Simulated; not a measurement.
**Fe2B: relaxation of cell and atoms with PBEsol**

The system is Fe2B.

```
Fe B
1.0
    -2.54950    2.54950    2.12000
     2.54950   -2.54950    2.12000
     2.54950    2.54950   -2.12000
Fe B
4 2
Direct
  0.66700 0.83300 0.50000
  0.83300 0.33300 0.16600
  0.33300 0.16700 0.50000
  0.16700 0.66700 0.83400
  0.25000 0.25000 0.00000
  0.75000 0.75000 0.00000
```

```yaml
Program: an electronic-structure code
Task: relaxation of cell and atoms
Functional: PBEsol
Potentials_or_basis: built-in PAW
Cutoff: "420 eV (not typed: the program's choice for these potentials)"
k_mesh: 8 × 8 × 8
Occupations: fermi-dirac, width 0.05 eV
Spin: collinear spin, ferromagnetic start
Starting_moments: "[3.0, 3.0, 3.0, 3.0, 0.0, 0.0] μB"
Target_pressure: 5 GPa
Target_pressure_GPa: 5
```

| Property | Result |
| --- | --- |
| Relaxed volume | 8.43 Å³/atom |
| Relaxed cell | a = 4.065 Å, b = 4.065 Å, c = 4.065 Å, α = 104.88°, β = 104.88°, γ = 119.10° |
| Space group after relaxing (to 0.05 Å) | I4/mcm (No. 140) |
| Energy change on relaxing (the enthalpy is what falls) | -24.8 meV/atom |
| Ionic steps | 8 |
| Pressure after relaxing | 5.0 GPa |
| Band gap on the k mesh | none (metal or under the smearing width) |
| Net moment | 6.12 μB per cell |
| Absolute moment | 6.74 μB per cell |
| Site moments | Fe +1.55; B -0.09 μB |

The path:
```csv
step,energy change (eV),largest force (eV/Å),volume (Å³)
1,0.0000,0.0168,55.12
2,-0.1496,0.0278,52.70
3,-0.1475,0.0239,50.45
4,-0.1493,0.0155,50.49
5,-0.1525,0.0009,50.59
6,-0.1492,0.0008,50.59
7,-0.1487,0.0001,50.58
8,-0.1487,0.0001,50.58
```

Final structure:
```
Fe B
1.0
    -2.47765    2.47765    2.05978
     2.47765   -2.47765    2.05978
     2.47765    2.47765   -2.05978
Fe B
4 2
Direct
  0.66479 0.83521 0.50000
  0.83521 0.33521 0.17042
  0.33521 0.16479 0.50000
  0.16479 0.66479 0.82958
  0.25000 0.25000 0.00000
  0.75000 0.75000 0.00000
```

Levels at points of the mesh, in eV from the Fermi level:
Spin up:
| k point | band 36 | band 37 | band 38 | band 39 | band 40 | band 41 |
| --- | --- | --- | --- | --- | --- | --- |
| (0.00, 0.00, 0.00) | -0.79 | -0.30 | 0.82 | 1.95 | 1.95 | 3.49 |
| (0.00, 0.00, -0.50) | -0.42 | -0.20 | -0.09 | 1.00 | 1.59 | 1.99 |
| (0.00, -0.50, 0.00) | -0.69 | -0.45 | -0.45 | -0.04 | -0.04 | 2.48 |
| (-0.50, -0.50, -0.50) | -0.42 | -0.42 | -0.10 | 0.05 | 0.10 | 0.10 |
Spin down:
```
              k point  band 30  band 31  band 32  band 33  band 34  band 35
   (0.00, 0.00, 0.00)    -0.63    -0.51    -0.09    -0.09     0.39     0.78
  (0.00, 0.00, -0.50)    -0.79    -0.69    -0.19    -0.03     0.19     0.94
  (0.00, -0.50, 0.00)    -1.67    -0.15    -0.15     0.68     0.68     0.94
(-0.50, -0.50, -0.50)    -1.50    -0.72    -0.40    -0.02    -0.02     0.70
```

It took 96 s on 2 threads of Arm Neoverse V1 (shared host), peak memory 0.53 GiB.

Caveat: the plane-wave basis is chosen anew once the cell has moved, so the energies of steps on either side of that aren't comparable; the PAW data sets come from PBE, with cores solved anew for the run's functional, which leaves a small shift of forces and pressure.
